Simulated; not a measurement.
Stress against strain in RbAu

```xyz
2
Lattice="4.0980 0.0000 0.0000 0.0000 4.0980 0.0000 0.0000 0.0000 4.0980" Properties=species:S:1:pos:R:3 pbc="T T T"
Rb    2.0490    2.0490    2.0490
Au    0.0000    0.0000    0.0000
```

Atoms are numbered in the order listed.

Structure: COD 1517938, as refined from experiment and not relaxed.

No spin–orbit coupling, which matters for the heavy atoms here.

Method: DFT, PBEsol, all-electron LAPW, scalar-relativistic.

Sampling and basis: a Γ-centred 9×9×9 k mesh, Fermi–Dirac smearing of 0.05 eV, basis error target 1 meV/atom, no spin polarisation.

The strain is applied along the Cartesian axes of the cell as listed (the other components stay zero). Fractional coordinates are held (clamped ions).

σ is the change of stress from the unstrained cell, whose pressure is -0.78 GPa (positive in compression); in σ tension is positive, so slopes are stress–strain coefficients at that pressure.

Only quantities that a quadratic follows smoothly over the whole series are listed; rougher ones are left out.

```csv
εxx = εyy,σzz (GPa),σxx (GPa)
-0.0200,-0.38,-0.62
0.0000,0.00,0.00
0.0100,0.14,0.27
0.0200,0.26,0.52
```

Question: Fit the series and read off the stiffness at zero strain.

Answer: Least-squares fits y = p0 + p1 x + p2 x² to the rows give σzz (GPa): p1 = 16, p2 = -150; σxx (GPa): p1 = 28.5, p2 = -120. So 2 C12 = 16 GPa and C11 + C12 = 28 GPa.

Question: One run, at εxx = εyy = -0.0100, is withheld. Predict its row.

Answer: The fits give -0.18, -0.30; the run gave -0.17, -0.30.

Run times: 5 timed runs behind this (inputs of 2 atoms) took 15 to 19 s of wall time each (median 15 s), on one thread of Arm Neoverse V2 or Intel Xeon Platinum 8488C (Sapphire Rapids). Launch command: `dft run input.yaml --threads 1 --pin off --max-ram 3072MiB --backend cpu --events-out ev --progress --plain --runs-dir out`. The hosts were shared with other jobs. The program was a development build.
